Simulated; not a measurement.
**MnPt₃**

Level of theory: DFT, r²SCAN, scalar-relativistic, collinear spin; plane waves to 500 eV with PAW datasets, Γ-centred 8×8×8 mesh, 0.05 eV Gaussian smearing. The datasets are the program's generated set soft_2.

```
CELL_PARAMETERS angstrom
3.90704 0.00000 0.00000
0.00000 3.90704 0.00000
0.00000 0.00000 3.90704
ATOMIC_POSITIONS crystal
Mn 0.00000 0.00000 0.00000
Pt 0.00000 0.50000 0.50000
Pt 0.50000 0.00000 0.50000
Pt 0.50000 0.50000 0.00000
```

The chain of runs began from a cell as deposited in COD, expanded in volume.

Magnetic state: ferromagnetic, site spin moments Mn 4.05; Pt 0.12 μB.

The cell is relaxed to zero pressure at this level.

The cell has space group Pm-3m (read at 0.01 Å). In it the stress is -0.03, -0.03, -0.03, 0.00, 0.00, 0.00 GPa and the largest force component 0.000 eV/Å. Each change below starts from this cell, without further relaxation. Stress is in GPa, positive in compression, in the order xx, yy, zz, yz, xz, xy; energies are counted from the cell above and are free energies with the smearing's entropy, which match forces and stress in a metal.

Q: What happens when atom 4 (Pt) is moved by 0.08 Å along y?

A: The energy changes by 33.9 meV per cell, and the force on it along the shift is -0.854 eV/Å (−F/u = 10.67 eV/Å²). Stress: 0.22, 0.34, 0.47, 0.00, 0.00, 0.00. Spin moments: Mn 4.03; Pt 0.12, 0.13 μB.
```
atom  Fx (eV/Å)      Fy     Fz
 Mn1      0.000   0.283  0.000
 Pt2      0.000  -0.038  0.000
 Pt3      0.000   0.609  0.000
 Pt4      0.000  -0.854  0.000
```
In a harmonic crystal the energy would rise by −½F·u = ½ × 10.67 × 0.08² eV = 34.2 meV, which matches.

Q: What stress follows from an engineering strain of 2 % in zz, atoms carried along?

A: -3.15, -3.15, -5.66, 0.00, 0.00, 0.00 GPa; the energy changes by 22.2 meV per cell. Spin moments: Mn 4.10; Pt 0.14, 0.15 μB.
The change of the stress over the strain gives a clamped-atom stiffness of about 281 GPa for this component, a secant value that lies under the elastic constant in tension and over it in compression, by several per cent for each per cent of strain.
In a harmonic crystal the energy would rise by V(½Cε² − σ₀ε), with σ₀ the stress of the unstrained cell, = 21.2 meV, close to the run's value; the rest has the sign of the anharmonic part, which a secant stiffness overstates.

Q: All atoms and the cell are disturbed at random:
```xyz
4
Lattice="3.9208 -0.0108 -0.0109 -0.0108 3.9630 0.0744 -0.0109 0.0744 3.9502" Properties=species:S:1:pos:R:3 pbc="T T T"
Mn   -0.0554   -0.0015    0.0469
Pt   -0.0070    2.0402    2.0048
Pt    1.9785   -0.0108    1.9615
Pt    1.9830    1.9987    0.0004
```
Give the energy change, the stress and the forces.

A: 125.4 meV per cell; stress -4.44, -4.77, -4.33, -3.64, 0.32, 0.52 GPa. Spin moments: Mn 4.08; Pt 0.17 μB.
| atom | Fx (eV/Å) | Fy | Fz |
| --- | --- | --- | --- |
| Mn1 | 0.486 | 0.220 | -0.329 |
| Pt2 | 0.279 | -0.536 | 0.033 |
| Pt3 | -0.357 | 0.864 | -0.096 |
| Pt4 | -0.407 | -0.548 | 0.392 |

For elements this heavy, spin–orbit coupling would shift levels and gaps; it isn't included here. The run wasn't fully tested for a lower electronic state. Site moments are of spin, integrated over atomic spheres. No antiparallel order was tried.

Timing: 4 timed runs behind this (inputs of 4 atoms) took 23 s to 2.2 min of wall time each, on 4 threads of Arm Neoverse V2. Launch command: `dft run input.yaml --threads 4 --pin off --max-ram 7168MiB --backend cpu --events-out ev --progress --plain --runs-dir out`. The hosts were shared, and the program was a development build.
